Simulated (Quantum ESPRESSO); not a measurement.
A calculation with Quantum ESPRESSO 7.5 of Mo2C (native input, structure typed inline):

pw.in

```
&CONTROL
  calculation = 'scf'
  prefix = 'pwscf'
  outdir = './tmp'
  pseudo_dir = './pseudo'
  tprnfor = .true.
  tstress = .true.
  disk_io = 'low'
/
&SYSTEM
  ibrav = 0
  celldm(1) = 8
  nat = 3
  ntyp = 2
  ecutwfc = 45
  ecutrho = 360
  nbnd = 24
  occupations = 'smearing'
  smearing = 'fd'
  degauss = 0.00367493
/
&ELECTRONS
  conv_thr = 6d-10
  electron_maxstep = 120
  mixing_beta = 0.5
/
ATOMIC_SPECIES
Mo    95.9500 mo_pbesol_v1.uspp.F.UPF
C     12.0110 c_pbesol_v1.2.uspp.F.UPF
CELL_PARAMETERS alat
  0.7218871199085   0.0000000000000   0.0000000000000
 -0.3609435599543   0.6251725845024   0.0000000000000
  0.0000000000000   0.0000000000000   1.0957947438071
ATOMIC_POSITIONS crystal
Mo     0.6666666667    0.3333333333    0.7502315700
Mo     0.3333333333    0.6666666667    0.2497684300
C      0.0000000000    0.0000000000    0.5000000000
K_POINTS automatic
10 10 6 0 0 0
```

pp_density.in

```
&INPUTPP
  prefix = 'pwscf'
  outdir = './tmp'
  filplot = 'density.dat'
  plot_num = 0
/
&PLOT
  nfile = 1
  filepp(1) = 'density.dat'
  iflag = 3
  output_format = 6
  fileout = 'density.cube'
/
```

The input pp_potential.in:

```
&INPUTPP
  prefix = 'pwscf'
  outdir = './tmp'
  filplot = 'potential.dat'
  plot_num = 11
/
&PLOT
  nfile = 1
  filepp(1) = 'potential.dat'
  iflag = 3
  output_format = 6
  fileout = 'potential.cube'
/
```

Potentials or basis: GBRV 1.5 PBEsol.

Run with:

```sh
$ OMP_NUM_THREADS=1 mpirun -n 2 pw.x -nk 2 -in pw.in > pw.out
$ OMP_NUM_THREADS=1 mpirun -n 1 pp.x -in pp_density.in > pp_density.out
$ OMP_NUM_THREADS=1 mpirun -n 1 pp.x -in pp_potential.in > pp_potential.out
```

The cell comes from a database or a generator and needn't be the stable form of this composition.

Write the same calculation in another form: ASE script, Cartesian positions.

As run:

run.py

```python
import numpy as np
from ase.calculators.espresso import Espresso, EspressoProfile
from ase.io import read

atoms = read('Mo2C.xyz')

input_data = {
    'control': {'calculation': 'scf', 'prefix': 'pwscf', 'outdir': './tmp', 'tprnfor': True, 'tstress': True, 'disk_io': 'nowf'},
    'system': {'ecutwfc': 45.0, 'ecutrho': 360.0, 'nbnd': 24, 'occupations': 'smearing', 'smearing': 'fd', 'degauss': 0.00367493},
    'electrons': {'conv_thr': 6e-10, 'electron_maxstep': 120, 'mixing_beta': 0.5},
}
pseudopotentials = {'C': 'c_pbesol_v1.2.uspp.F.UPF', 'Mo': 'mo_pbesol_v1.uspp.F.UPF'}
profile = EspressoProfile(command='mpirun -n 2 pw.x -nk 2', pseudo_dir='pseudo')
dft = Espresso(profile=profile, input_data=input_data, pseudopotentials=pseudopotentials, kpts=(10, 10, 6), koffset=(0, 0, 0))
atoms.calc = dft

print(f'energy {atoms.get_potential_energy():.8f} eV')
print('forces (eV/A)')
print(np.round(atoms.get_forces(), 6))
print('stress (eV/A^3, Voigt)')
print(np.round(atoms.get_stress(), 8))
print(f'Fermi level {dft.get_fermi_level():.4f} eV')
```

File Mo2C.xyz:

```xyz
3
Lattice="3.0560497016 0.0000000000 0.0000000000 -1.5280248508 2.6466166768 0.0000000000 0.0000000000 0.0000000000 4.6389568500" Properties=species:S:1:pos:R:3 pbc="T T T"
Mo     1.5280248510      0.8822055588      3.4802918807
Mo    -0.0000000002      1.7644111180      1.1586649693
C      0.0000000000      0.0000000000      2.3194784250
```

Potentials or basis: GBRV 1.5 PBEsol.

Run with:

```sh
$ OMP_NUM_THREADS=1 python run.py
```

Both were run:

|  | native input, structure typed inline | ASE script, Cartesian positions |
| --- | --- | --- |
| Pressure | -6.6 GPa | -6.6 GPa |
| Largest force | 0.136 eV/Å | 0.136 eV/Å |
| Band gap on the k mesh | none (metal or under the smearing width) | none (metal or under the smearing width) |

Keys that steer only the numerical path or the files written may differ.

Run times: of two timed runs behind this (PBEsol single point; inputs of 3 atoms), the shorter needed 10 s of wall time and the longer 13 s, on 2 MPI ranks of Intel Xeon 6975P-C (Granite Rapids). The hosts were shared with other jobs.
